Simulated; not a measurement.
## Rb2Sb4S7 — field gradients at the nuclei

The cell is a computed structure from the Materials Project (it need not be an observed phase).

Space group P-1 (No. 2); a = 7.8023, b = 9.6321, c = 11.5363 Å, α = 80.28°, β = 85.44°, γ = 77.11°.

| site | Wyckoff | site symmetry | x | y | z |
| --- | --- | --- | --- | --- | --- |
| Rb1 | 2i | 1 | 0.7333 | 0.3307 | 0.8879 |
| Rb2 | 2i | 1 | 0.5768 | 0.7342 | 0.4410 |
| Sb5 | 2i | 1 | 0.9721 | 0.9444 | 0.6590 |
| Sb6 | 2i | 1 | 0.8373 | 0.4357 | 0.1845 |
| Sb7 | 2i | 1 | 0.2709 | 0.1375 | 0.9528 |
| Sb8 | 2i | 1 | 0.4981 | 0.1878 | 0.2312 |
| S13 | 2i | 1 | 0.2003 | 0.8723 | 0.8451 |
| S14 | 2i | 1 | 0.3567 | 0.3283 | 0.0490 |
| S15 | 2i | 1 | 0.5506 | 0.4341 | 0.2866 |
| S16 | 2i | 1 | 0.7782 | 0.0120 | 0.4708 |
| S17 | 2i | 1 | 0.9778 | 0.6881 | 0.6483 |
| S19 | 2i | 1 | 0.5477 | 0.0672 | 0.8432 |
| S22 | 2i | 1 | 0.1351 | 0.3240 | 0.7774 |

One atom of each set is listed.

All values are calculated (DFT, PBE, plane waves and PAW, scalar-relativistic, 420 eV cutoff, Γ-centred 4×3×3 k-points, Fermi–Dirac smearing 0.02 eV), not measured.

C_Q = eQV_zz/h, which is 24.18 MHz for Q = 1 b and V_zz = 10²¹ V/m²; η = (V_xx − V_yy)/V_zz.

⁸⁵Rb: I = 5/2, Q = 276.0 mb; ¹²³Sb: I = 7/2, Q = -692.0 mb; 33S: I = 3/2, Q = -69.40 mb. Quadrupole moments are those of Pyykkö's year-2017 table.

```json
{"site": "Rb1", "atoms": "2", "first shell": "6 S at 3.28–3.39 Å", "V_zz (10²¹ V/m²)": "3.26", "η": "0.81", "C_Q (MHz)": "21.8"}
{"site": "Rb2", "atoms": "2", "first shell": "7 S at 3.28–3.99 Å; also 1 Sb at 3.95 Å", "V_zz (10²¹ V/m²)": "-3.87", "η": "0.40", "C_Q (MHz)": "-25.8"}
{"site": "Sb5", "atoms": "2", "first shell": "4 S at 2.43–2.80 Å", "V_zz (10²¹ V/m²)": "-22.6", "η": "0.47", "C_Q (MHz)": "377"}
{"site": "Sb6", "atoms": "2", "first shell": "3 S at 2.45–2.49 Å; also 1 S at 3.12 Å", "V_zz (10²¹ V/m²)": "-23.9", "η": "0.14", "C_Q (MHz)": "401"}
{"site": "Sb7", "atoms": "2", "first shell": "3 S at 2.43–2.59 Å; also 2 S at 3.02–3.19 Å", "V_zz (10²¹ V/m²)": "-23.6", "η": "0.24", "C_Q (MHz)": "394"}
{"site": "Sb8", "atoms": "2", "first shell": "3 S at 2.43–2.68 Å; also 1 S at 2.84 Å", "V_zz (10²¹ V/m²)": "-24.7", "η": "0.35", "C_Q (MHz)": "414"}
{"site": "S13", "atoms": "2", "first shell": "2 Sb at 2.43–2.80 Å; also 2 Sb at 3.12–3.19 Å", "V_zz (10²¹ V/m²)": "11.18", "η": "0.49", "C_Q (MHz)": "-18.8"}
{"site": "S14", "atoms": "2", "first shell": "2 Sb at 2.49–2.53 Å, angle 103°", "V_zz (10²¹ V/m²)": "-13.72", "η": "0.63", "C_Q (MHz)": "23.0"}
{"site": "S15", "atoms": "2", "first shell": "2 Sb at 2.45–2.68 Å, angle 99°; also 1 Rb at 3.32 Å", "V_zz (10²¹ V/m²)": "-12.65", "η": "0.70", "C_Q (MHz)": "21.2"}
{"site": "S16", "atoms": "2", "first shell": "2 Sb at 2.43–2.65 Å, angle 92°", "V_zz (10²¹ V/m²)": "-12.49", "η": "0.68", "C_Q (MHz)": "21.0"}
{"site": "S17", "atoms": "2", "first shell": "2 Sb at 2.47–2.48 Å, angle 101°", "V_zz (10²¹ V/m²)": "-15.02", "η": "0.44", "C_Q (MHz)": "25.2"}
{"site": "S19", "atoms": "2", "first shell": "1 Sb at 2.43 Å; also 2 Sb at 2.84–3.02 Å, 1 Rb at 3.32 Å", "V_zz (10²¹ V/m²)": "11.44", "η": "0.29", "C_Q (MHz)": "-19.2"}
{"site": "S22", "atoms": "2", "first shell": "2 Sb at 2.49–2.59 Å, angle 107°; also 2 Rb at 3.28 Å", "V_zz (10²¹ V/m²)": "-13.10", "η": "0.71", "C_Q (MHz)": "22.0"}
```

At S14, S15, S16, S17 and S22 V_zz stands upright on the plane of its two bonds (within 4°) in each case. At Rb2 V_zz points along its shortest bond, to S (within 8°). At Sb6 V_zz stands upright on the plane through its three neighbours (within 7°).

The largest force is 0.3 eV/Å, so the atoms aren't at the calculated equilibrium and relaxing them would move these values. Without spin–orbit coupling (the program notes it for Rb and Sb) the gradients can shift by some per cent, and by up to a factor of two, as the program warns. With these PAW files V_zz is typically within 2 to 3 % of all-electron values, but misses above 10 % occur on Sb.

Time and hardware: the run behind this (26 atoms in its input) needed 4.6 min of wall time on one thread of Arm Neoverse V1, with a peak memory of 2 GiB. Launch command: `dft run input.yaml --threads 1 --pin off --max-ram 3072MiB --backend cpu --events-out ev --progress --plain --runs-dir out`. The host was shared, so the time is rough. The program was a development build.
